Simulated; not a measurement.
## What a change of settings does to a run on CuCl

Structure from Materials Project entry mp-22914 (possibly hypothetical), not relaxed further. The listed cell was then made from it by scaling, straining or moving an atom.

First run: DFT, r2SCAN, PAW with the program's default frozen-core files, scalar-relativistic.

Command: `dft run input.yaml --threads 1 --pin off --max-ram 2048MiB --backend cpu --events-out ev --progress --plain --runs-dir out` The run took about 16 s on 1 thread of a shared machine.

```yaml
crystal:
  lattice:
    - [1.8860508984, 1.0889119939, 3.0234792596]
    - [-1.8860508984, 1.0889119939, 3.0234792596]
    - [0.0, -2.1778239878, 3.0234792596]
  atoms:
    - { symbol: Cu, position: [0.01130603, 0.01130603, 0.01130603] }
    - { symbol: Cl, position: [0.75569264, 0.75569264, 0.75569264] }
kpoints:
  mp_grid: { grid: [10, 10, 10] }
scf:
  occupations: { method: fermi_dirac, width: 0.03 }
hamiltonian:
  xc: r2scan
  pseudopotentials: { kind: paw }
output:
  forces: true
  stress: true
  eigenvalues: true
  efg: { contact_densities: true }
```

Result: converged; pressure 1.90 GPa; largest force 0.023 eV/Å; gap on the k mesh 1.02 eV; 7 SCF iterations.

The input is then changed:

```diff
@@ -10,5 +10,6 @@
   mp_grid: { grid: [10, 10, 10] }
 scf:
-  occupations: { method: fermi_dirac, width: 0.03 }
+  occupations: { method: tetrahedron }
+  algorithm: direct_min
 hamiltonian:
   xc: r2scan
```

Task: What does the second run give?

Result: It was refused before any iteration. The program says:
```
Error: inconsistent input (scf.algorithm, scf.occupations.method): direct minimisation with tetrahedron occupations — the free energy that is minimised is that of smeared or fixed occupations, and a tetrahedron fill has neither; use a smearing scheme or fixed occupations, or the default algorithm without scf.convergence.dm_fallback
```
